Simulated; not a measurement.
LiPd under strain

Theory: DFT PBE, scalar-relativistic, plane waves, PAW. Settings: 420 eV cutoff, 18×18×10 k-mesh, Gaussian smearing of 0.10 eV, no spin polarisation.

Reference structure (relaxed):

```xyz
2
Lattice="2.7983 0.0000 0.0000 -1.3991 2.4234 0.0000 0.0000 0.0000 4.1624" Properties=species:S:1:pos:R:3 pbc="T T T"
Li    1.3991    0.8078    0.0000
Pd    0.0000    0.0000    2.0812
```

Deformation: all cell vectors scaled alike, the atoms relaxed, all within the symmetry that the strain leaves. Energies are extrapolated to zero smearing. Stress is positive in compression, on the Cartesian axes of the cell above.

| strain (%) | ΔE (meV/atom) | a (Å) | b (Å) | c (Å) | σxx (GPa) | σyy (GPa) | σzz (GPa) |
| --- | --- | --- | --- | --- | --- | --- | --- |
| -3.0 | ? | 2.714 | 2.714 | 4.038 | ? | ? | ? |
| -2.0 | 13.9 | 2.742 | 2.742 | 4.079 | 6.33 | 6.33 | 4.49 |
| -1.0 | ? | 2.770 | 2.770 | 4.121 | ? | ? | ? |
| +0.0 | 0.0 | 2.798 | 2.798 | 4.162 | -0.01 | -0.01 | 0.01 |
| +1.0 | 3.1 | 2.826 | 2.826 | 4.204 | -2.47 | -2.47 | -1.82 |
| +2.0 | 11.9 | 2.854 | 2.854 | 4.246 | -4.54 | -4.54 | -3.41 |
| +3.0 | 25.7 | 2.882 | 2.882 | 4.287 | -6.28 | -6.28 | -4.80 |

Question: Fill in the row at -3.0 %.

Answer: ΔE 32.7 meV/atom; σxx 10.36 GPa; σyy 10.36 GPa; σzz 7.21 GPa.

Question: Fill in the row at -1.0 %.

Answer: ΔE 3.3 meV/atom; σxx 2.91 GPa; σyy 2.91 GPa; σzz 2.10 GPa.

Timing: 7 of the runs behind this (PBE single point; inputs of 2 atoms) took 3.3 to 9.1 s of wall time each (median 8.4 s), on one thread (processor not recorded). The program was a development build.
